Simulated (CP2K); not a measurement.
# WC (Fm-3m) in CP2K: notebook

One crystal, WC, is run at these levels: LDA; tasks: single point, equation of state.

Program: CP2K 2026.2. These are calculated values, not measurements. Logs are shortened: lines on timing, memory, paths and dates and some standing lists are left out, and cuts for length are marked.

**1. The crystal as given**

It takes space group Fm-3m (No. 225, cubic). Conventional cell: a = 4.385 Å, b = 4.385 Å, c = 4.385 Å, α = 90.00°, β = 90.00°, γ = 90.00°. W (site symmetry m-3m) is surrounded by 6 C at 2.19 Å. C (site symmetry m-3m) is surrounded by 6 W at 2.19 Å.

Measurements of this composition are mostly on another form, of space group No. 187.

**2. Single point, LDA, 10.54 Å³/atom**

File wc_eos.inp:

```
&GLOBAL
  PROJECT wc_eos
  RUN_TYPE ENERGY_FORCE
  PRINT_LEVEL LOW
&END GLOBAL
&FORCE_EVAL
  METHOD QS
  STRESS_TENSOR ANALYTICAL
  &DFT
    BASIS_SET_FILE_NAME BASIS_MOLOPT_UZH
    POTENTIAL_FILE_NAME GTH_POTENTIALS
    &MGRID
      CUTOFF 450
      REL_CUTOFF 60
      NGRIDS 4
    &END MGRID
    &QS
      METHOD GPW
      EPS_DEFAULT 1.0E-9
    &END QS
    &KPOINTS
      SCHEME MONKHORST-PACK 10 10 10
      GAMMA_CENTERED T
      SYMMETRY T
      SYMMETRY_BACKEND SPGLIB
    &END KPOINTS
    &SCF
      SCF_GUESS ATOMIC
      EPS_SCF 1.0E-6
      MAX_SCF 100
      ADDED_MOS 13
      CHOLESKY OFF
      EPS_EIGVAL 1.0E-7
      &DIAGONALIZATION ON
        ALGORITHM STANDARD
      &END DIAGONALIZATION
      &MIXING ON
        METHOD BROYDEN_MIXING
        ALPHA 0.4
        BETA 1.5
        NBUFFER 8
      &END MIXING
      &SMEAR ON
        METHOD FERMI_DIRAC
        ELECTRONIC_TEMPERATURE 580.23
      &END SMEAR
    &END SCF
    &XC
      &XC_FUNCTIONAL
        &LDA_X
        &END LDA_X
        &LDA_C_PW
        &END LDA_C_PW
      &END XC_FUNCTIONAL
    &END XC
    &PRINT
      &KPOINTS ON
      &END KPOINTS
      &MULLIKEN ON
      &END MULLIKEN
      &MO ON
        ENERGIES T
        OCCUPATION_NUMBERS T
        &EACH
          QS_SCF 0
        &END EACH
        ADD_LAST NUMERIC
      &END MO
    &END PRINT
  &END DFT
  &SUBSYS
    &CELL
      A 3.1009234508 0.0000000000 0.0000000000
      B 1.5504617254 2.6854784836 0.0000000000
      C 1.5504617254 0.8951594945 2.5318933953
      PERIODIC XYZ
    &END CELL
    &COORD
      SCALED
      W   0.0000000000 0.0000000000 0.0000000000
      C   0.5000000000 0.5000000000 0.5000000000
    &END COORD
    &KIND W
      BASIS_SET TZVP-MOLOPT-PBE-GTH-q14
      POTENTIAL GTH-PADE-q14
    &END KIND
    &KIND C
      BASIS_SET TZVP-MOLOPT-PBE-GTH-q4
      POTENTIAL GTH-PADE-q4
    &END KIND
    &PRINT
      &ATOMIC_COORDINATES ON
      &END ATOMIC_COORDINATES
      &CELL ON
      &END CELL
      &SYMMETRY ON
      &END SYMMETRY
    &END PRINT
  &END SUBSYS
  &PRINT
    &FORCES ON
    &END FORCES
    &STRESS_TENSOR ON
    &END STRESS_TENSOR
  &END PRINT
&END FORCE_EVAL
```

Potentials or basis: GTH_POTENTIALS W GTH-PADE-q14, C GTH-PADE-q4; TZVP-MOLOPT-PBE-GTH basis.

Launch:

```
$ OMP_NUM_THREADS=1 cp2k.psmp -i wc_eos.inp -o wc_eos.out
```

wc_eos.out:

```text

 CP2K| version string:                                       CP2K version 2026.2
 CP2K| Input file name                                                wc_eos.inp

 GLOBAL| Force Environment number                                              1
 GLOBAL| Basis set file name                                    BASIS_MOLOPT_UZH
 GLOBAL| Potential file name                                      GTH_POTENTIALS
 GLOBAL| MM Potential file name                                     MM_POTENTIAL
 GLOBAL| Coordinate file name                                      __STD_INPUT__
 GLOBAL| Method name                                                        CP2K
 GLOBAL| Project name                                                     wc_eos
 GLOBAL| Run type                                                   ENERGY_FORCE
 GLOBAL| FFT library                                                       FFTW3
 GLOBAL| Diagonalization library                                       ScaLAPACK
 GLOBAL| Cholesky decomposition library                                ScaLAPACK
 GLOBAL| DGEMM library                                                      BLAS
 GLOBAL| Direct generalized diagonalization requested                          F
 GLOBAL| Matrix multiplication library                                 ScaLAPACK
 GLOBAL| Global print level                                                  LOW
 GLOBAL| Total number of message passing processes                             1
 GLOBAL| Number of threads for this process                                    1
 GLOBAL| CPU model name                                                  UNKNOWN

 CELL| Volume [angstrom^3]:                                            21.084249
 CELL| Vector a [angstrom]:       3.101     0.000     0.000   |a| =     3.100923
 CELL| Vector b [angstrom]:       1.550     2.685     0.000   |b| =     3.100923
 CELL| Vector c [angstrom]:       1.550     0.895     2.532   |c| =     3.100923
 CELL| Angle (b,c), alpha [degree]:                                    60.000000
 CELL| Angle (a,c), beta  [degree]:                                    60.000000
 CELL| Angle (a,b), gamma [degree]:                                    60.000000
 CELL| Numerically orthorhombic:                                              NO
 CELL| Periodicity                                                           XYZ

 CELL_REF| Volume [angstrom^3]:                                        21.084249
 CELL_REF| Vector a [angstrom     3.101     0.000     0.000   |a| =     3.100923
 CELL_REF| Vector b [angstrom     1.550     2.685     0.000   |b| =     3.100923
 CELL_REF| Vector c [angstrom     1.550     0.895     2.532   |c| =     3.100923
 CELL_REF| Angle (b,c), alpha [degree]:                                60.000000
 CELL_REF| Angle (a,c), beta  [degree]:                                60.000000
 CELL_REF| Angle (a,b), gamma [degree]:                                60.000000
 CELL_REF| Numerically orthorhombic:                                          NO
 CELL_REF| Periodicity                                                       XYZ

 GENERATE|  Preliminary Number of Bonds generated:                             0
 GENERATE|  Achieved consistency in connectivity generation.

 *******************************************************************************
 *******************************************************************************
 **            Copyright (C) by CP2K developers group (2000-2026)             **
 *******************************************************************************

 TOTAL NUMBERS AND MAXIMUM NUMBERS

  Total number of            - Atomic kinds:                                   2
                             - Atoms:                                          2
                             - Shell sets:                                     2
                             - Shells:                                        18
                             - Primitive Cartesian functions:                 11
                             - Cartesian basis functions:                     59
                             - Spherical basis functions:                     52

  Maximum angular momentum of- Orbital basis functions:                        3
                             - Local part of the GTH pseudopotential:          2
                             - Non-local part of the GTH pseudopotential:      4

 MODULE QUICKSTEP: ATOMIC COORDINATES IN ANGSTROM

   Atom Kind Element         X             Y             Z       Z(eff)     Mass
      1    1 W    74      0.000000      0.000000      0.000000  14.0000 183.8400
      2    2 C     6      3.100923      1.790319      1.265947   4.0000  12.0107

 Crystal Symmetry Information
       International Symbol:                                               Fm-3m
       Point Group Symbol:                                                  m-3m
[... 34 lines left out ...]
 BRILLOUIN|    39           0.00800       -0.20000       -0.20000       -0.20000
 BRILLOUIN|    40           0.02400       -0.20000       -0.20000       -0.10000
 [... further k-points ...]
 *******************************************************************************

 Extrapolation method: initial_guess

 Number of electrons:                                                         18
 Number of occupied orbitals:                                                  9
 Number of molecular orbitals:                                                22

 Number of orbital functions:                                                 52
 Number of independent orbital functions:                                     52

 SCF WAVEFUNCTION OPTIMIZATION

  Step     Update method      Time    Convergence         Total energy    Change
  ------------------------------------------------------------------------------
     1 NoMix/Diag. 0.40E+00    6.8    46.96490762       -74.6998228971 -7.47E+01
     2 Broy./Diag. 0.40E+00    5.5     5.43972268       -73.9516092944  7.48E-01
     3 Broy./Diag. 0.40E+00    5.1     4.65396666       -74.2212855391 -2.70E-01
     4 Broy./Diag. 0.40E+00    5.2     0.26671401       -74.2869447684 -6.57E-02
     5 Broy./Diag. 0.40E+00    5.0     0.32202089       -74.3425250531 -5.56E-02
     6 Broy./Diag. 0.40E+00    5.1     0.02614712       -74.3296204394  1.29E-02
     7 Broy./Diag. 0.40E+00    5.1     0.01777121       -74.3232343746  6.39E-03
     8 Broy./Diag. 0.40E+00    5.0     0.00485319       -74.3224544429  7.80E-04
     9 Broy./Diag. 0.40E+00    5.1     0.00066911       -74.3228372418 -3.83E-04
    10 Broy./Diag. 0.40E+00    5.1     0.00042048       -74.3229624702 -1.25E-04
    11 Broy./Diag. 0.40E+00    5.0     0.00000652       -74.3229991403 -3.67E-05
    12 Broy./Diag. 0.40E+00    5.1     0.00000048       -74.3229974348  1.71E-06

  *** SCF run converged in    12 steps ***

  Electronic density on regular grids:        -17.9999999967        0.0000000033
  Core density on regular grids:               17.9999999834       -0.0000000166
  Total charge density on r-space grids:       -0.0000000133
  Total charge density g-space grids:          -0.0000000133

  Overlap energy of the core charge distribution:               0.00000000935133
  Self energy of the core charge distribution:               -115.32895995602298
  Core Hamiltonian energy:                                     27.17860927653494
  Hartree energy:                                              23.26086032556492
  Exchange-correlation energy:                                 -9.43329082412115
  Electronic entropic energy:                                  -0.00021626608197
  Fermi energy:                                                 0.59021205471796

  Total energy:                                               -74.32299743477674
  Total energy (extrapolated to T->0):                        -74.32288930173576

 MO| EIGENVALUES AND OCCUPATION NUMBERS FOR K POINT 1
 MO|
 MO|  Index      Eigenvalue [a.u.]        Eigenvalue [eV]             Occupation
 MO|      1              -2.194080             -59.703944               2.000000
 MO|      2              -0.848531             -23.089696               2.000000
 MO|      3              -0.819233             -22.292464               2.000000
 MO|      4              -0.819233             -22.292464               2.000000
 MO|      5               0.143495               3.904711               2.000000
 MO|      6               0.269942               7.345486               2.000000
[... 384 lines left out ...]
 MO|     21               1.766775              48.076381               0.000000
 MO|     22               1.811821              49.302149               0.000000
 MO| Sum:                                                              18.000000
 MO| E(Fermi):            0.590212 a.u.         16.060487 eV
 MO| Band gap:            0.140764 a.u.          3.830390 eV

 [... the levels of further k-points ...]

 !-----------------------------------------------------------------------------!
                     Mulliken Population Analysis

 #  Atom  Element  Kind  Atomic population                           Net charge
       1     W        1         14.567700                             -0.567700
       2     C        2          3.432300                              0.567700
 # Total charge                             18.000000                  0.000000

 !-----------------------------------------------------------------------------!

 ENERGY| Total FORCE_EVAL ( QS ) energy [hartree]            -74.322996816115420

 FORCES| Atomic forces [hartree/bohr]
 FORCES|   Atom     x               y               z               |f|
 FORCES|      1  1.27812428E-13  5.66457707E-14  7.81169142E-14   1.60146846E-13
 FORCES|      2  6.06371699E-15  1.92658297E-14 -2.52673074E-14   3.23477616E-14
 FORCES| Sum     1.33876145E-13  7.59116004E-14  5.28496068E-14
 FORCES| Total atomic force                                       1.62722076E-13

 STRESS| Analytical stress tensor [bar]
 STRESS|                        x                   y                   z
 STRESS|      x       -1.17285268366E+06   4.27148839835E+00   3.01632503723E+00
 STRESS|      y        4.27148839835E+00  -1.17285760531E+06   1.73867968541E+00
 STRESS|      z        3.01632503723E+00   1.73867968541E+00  -1.17285879089E+06
 STRESS| 1/3 Trace                                            -1.17285635995E+06
 STRESS| Determinant                                          -1.61337187403E+18

 STRESS| Eigenvectors and eigenvalues of the analytical stress tensor [bar]
 STRESS|                        1                   2                   3
 STRESS| Eigenvalues  -1.17286007442E+06  -1.17286002601E+06  -1.17284897944E+06
 STRESS|      x          -0.521627535814     -0.249077997774      0.816005431909
 STRESS|      y           0.849910754256     -0.235266591903      0.471488430966
 STRESS|      z           0.074541422581      0.939473140520      0.334415601550
```

Wall time 76 s (1 thread of Arm Neoverse V2, shared host); peak memory 0.29 GiB.

Results:

- Free energy: -2022.4316 eV
- Pressure: -117.3 GPa
- Band gap on the k mesh: none (metal or under the smearing width)
- Mulliken charges: W -0.57; C +0.57 e

Caveat: Mulliken charges move with the basis; the basis of atomic orbitals isn't converged, which shifts pressures, moduli and gaps.

**3. Single point, LDA, 10.33 Å³/atom (volume scaled by 0.98)**

wc_eos.inp: that of step 2 with these lines changed.

```diff
@@ -11,2 +11,3 @@
     POTENTIAL_FILE_NAME GTH_POTENTIALS
+    WFN_RESTART_FILE_NAME previous-RESTART.kp
     &MGRID
@@ -27,3 +28,3 @@
     &SCF
-      SCF_GUESS ATOMIC
+      SCF_GUESS RESTART
       EPS_SCF 1.0E-6
@@ -72,5 +73,5 @@
     &CELL
-      A 3.1009234508 0.0000000000 0.0000000000
-      B 1.5504617254 2.6854784836 0.0000000000
-      C 1.5504617254 0.8951594945 2.5318933953
+      A 3.0801112569 0.0000000000 0.0000000000
+      B 1.5400556285 2.6674545950 0.0000000000
+      C 1.5400556285 0.8891515316 2.5149003102
       PERIODIC XYZ
```

Potentials or basis: GTH_POTENTIALS W GTH-PADE-q14, C GTH-PADE-q4; TZVP-MOLOPT-PBE-GTH basis.

Launch:

```
$ OMP_NUM_THREADS=1 cp2k.psmp -i wc_eos.inp -o wc_eos.out
```

Run time: 74 s. Hardware: 1 thread of Arm Neoverse V2, shared host; peak memory 0.3 GiB.

Results (log left out):

| Property | Result |
| --- | --- |
| Free energy | -2022.7299 eV |
| Pressure | -109.3 GPa |
| Band gap on the k mesh | none (metal or under the smearing width) |
| Mulliken charges | W -0.55; C +0.55 e |

Caveat: Mulliken charges move with the basis; the basis of atomic orbitals isn't converged, which shifts pressures, moduli and gaps.

**4. Single point, LDA, 10.75 Å³/atom (volume scaled by 1.02)**

wc_eos.inp: that of step 3 with these lines changed.

```diff
@@ -73,5 +73,5 @@
     &CELL
-      A 3.0801112569 0.0000000000 0.0000000000
-      B 1.5400556285 2.6674545950 0.0000000000
-      C 1.5400556285 0.8891515316 2.5149003102
+      A 3.1214599662 0.0000000000 0.0000000000
+      B 1.5607299831 2.7032636276 0.0000000000
+      C 1.5607299831 0.9010878758 2.5486613899
       PERIODIC XYZ
```

Launch:

```
$ OMP_NUM_THREADS=1 cp2k.psmp -i wc_eos.inp -o wc_eos.out
```

Wall time 99 s (1 thread of Arm Neoverse V2, shared host); peak memory 0.3 GiB.

The run converged. Its results:

```
Free energy            : -2022.1143 eV
Pressure               : -123.2 GPa
Band gap on the k mesh : none (metal or under the smearing width)
Mulliken charges       : W -0.58; C +0.58 e
```

Caveat: Mulliken charges move with the basis; the basis of atomic orbitals isn't converged, which shifts pressures, moduli and gaps.

**5. Single point, LDA, 10.12 Å³/atom (volume scaled by 0.96)**

wc_eos.inp: that of step 4 with these lines changed.

```diff
@@ -73,5 +73,5 @@
     &CELL
-      A 3.1214599662 0.0000000000 0.0000000000
-      B 1.5607299831 2.7032636276 0.0000000000
-      C 1.5607299831 0.9010878758 2.5486613899
+      A 3.0590139424 0.0000000000 0.0000000000
+      B 1.5295069712 2.6491837846 0.0000000000
+      C 1.5295069712 0.8830612615 2.4976744250
       PERIODIC XYZ
```

Launch:

```
$ OMP_NUM_THREADS=1 cp2k.psmp -i wc_eos.inp -o wc_eos.out
```

Wall time 95 s (1 thread of Arm Neoverse V2, shared host); peak memory 0.3 GiB.

The run converged. Its results:

| Property | Result |
| --- | --- |
| Free energy | -2023.0046 eV |
| Pressure | -99.2 GPa |
| Band gap on the k mesh | none (metal or under the smearing width) |
| Mulliken charges | W -0.54; C +0.54 e |

Caveat: Mulliken charges move with the basis; the basis of atomic orbitals isn't converged, which shifts pressures, moduli and gaps.

**6. Single point, LDA, 10.96 Å³/atom (volume scaled by 1.04)**

wc_eos.inp: that of step 5 with these lines changed.

```diff
@@ -73,5 +73,5 @@
     &CELL
-      A 3.0590139424 0.0000000000 0.0000000000
-      B 1.5295069712 2.6491837846 0.0000000000
-      C 1.5295069712 0.8830612615 2.4976744250
+      A 3.1417297547 0.0000000000 0.0000000000
+      B 1.5708648774 2.7208177794 0.0000000000
+      C 1.5708648774 0.9069392598 2.5652116029
       PERIODIC XYZ
```

Potentials or basis: GTH_POTENTIALS W GTH-PADE-q14, C GTH-PADE-q4; TZVP-MOLOPT-PBE-GTH basis.

Launch:

```
$ OMP_NUM_THREADS=1 cp2k.psmp -i wc_eos.inp -o wc_eos.out
```

Wall time 94 s (1 thread of Arm Neoverse V2, shared host); peak memory 0.31 GiB.

Results (log left out):

- Free energy: -2021.7845 eV
- Pressure: -127.4 GPa
- Band gap on the k mesh: none (metal or under the smearing width)
- Mulliken charges: W -0.60; C +0.60 e

Caveat: Mulliken charges move with the basis; the basis of atomic orbitals isn't converged, which shifts pressures, moduli and gaps.

**7. Single point, LDA, 9.91 Å³/atom (volume scaled by 0.94)**

wc_eos.inp: that of step 6 with these lines changed.

```diff
@@ -73,5 +73,5 @@
     &CELL
-      A 3.1417297547 0.0000000000 0.0000000000
-      B 1.5708648774 2.7208177794 0.0000000000
-      C 1.5708648774 0.9069392598 2.5652116029
+      A 3.0376215366 0.0000000000 0.0000000000
+      B 1.5188107683 2.6306574178 0.0000000000
+      C 1.5188107683 0.8768858059 2.4802075988
       PERIODIC XYZ
```

Launch:

```
$ OMP_NUM_THREADS=1 cp2k.psmp -i wc_eos.inp -o wc_eos.out
```

Wall time 97 s (1 thread of Arm Neoverse V2, shared host); peak memory 0.3 GiB.

It converged, with:

* Free energy: -2023.2499 eV
* Pressure: -86.8 GPa
* Band gap on the k mesh: none (metal or under the smearing width)
* Mulliken charges: W -0.53; C +0.53 e

Caveat: Mulliken charges move with the basis; the basis of atomic orbitals isn't converged, which shifts pressures, moduli and gaps.

**8. Single point, LDA, 11.17 Å³/atom (volume scaled by 1.06)**

wc_eos.inp: that of step 7 with these lines changed.

```diff
@@ -73,5 +73,5 @@
     &CELL
-      A 3.0376215366 0.0000000000 0.0000000000
-      B 1.5188107683 2.6306574178 0.0000000000
-      C 1.5188107683 0.8768858059 2.4802075988
+      A 3.1617413118 0.0000000000 0.0000000000
+      B 1.5808706559 2.7381482962 0.0000000000
+      C 1.5808706559 0.9127160987 2.5815509709
       PERIODIC XYZ
```

Launch:

```
$ OMP_NUM_THREADS=1 cp2k.psmp -i wc_eos.inp -o wc_eos.out
```

Wall time 1.7 min (1 thread of Arm Neoverse V2, shared host); peak memory 0.31 GiB.

Results (log left out):

```yaml
Free_energy: -2021.4496 eV
Pressure: -130.4 GPa
Band_gap_on_the_k_mesh: none (metal or under the smearing width)
Mulliken_charges: W -0.61; C +0.61 e
```

Caveat: Mulliken charges move with the basis; the basis of atomic orbitals isn't converged, which shifts pressures, moduli and gaps; the run breaks the cell's symmetry a little.

**9. Equation of state, LDA**

Potentials or basis: GTH_POTENTIALS W GTH-PADE-q14, C GTH-PADE-q4; TZVP-MOLOPT-PBE-GTH basis.

No new run: the results of the series are fitted here.

Results:

| Quantity | Value |
| --- | --- |
| Equilibrium volume | 9.13 Å³/atom (rough: see the caveat) |
| Bulk modulus | 1444 GPa (rough) |

Energy against volume, from the lowest point:
```
volume (Å³/atom)  energy (meV/atom)
           9.910               0.00
          10.120             122.65
          10.331             259.99
          10.542             409.15
          10.753             567.80
          10.964             732.70
          11.175             900.16
```

Caveat: the fit is doubtful: noisy points or a state that changes with volume; the minimum lies near or beyond the end of the volumes run; the basis of atomic orbitals isn't converged, which shifts pressures, moduli and gaps.
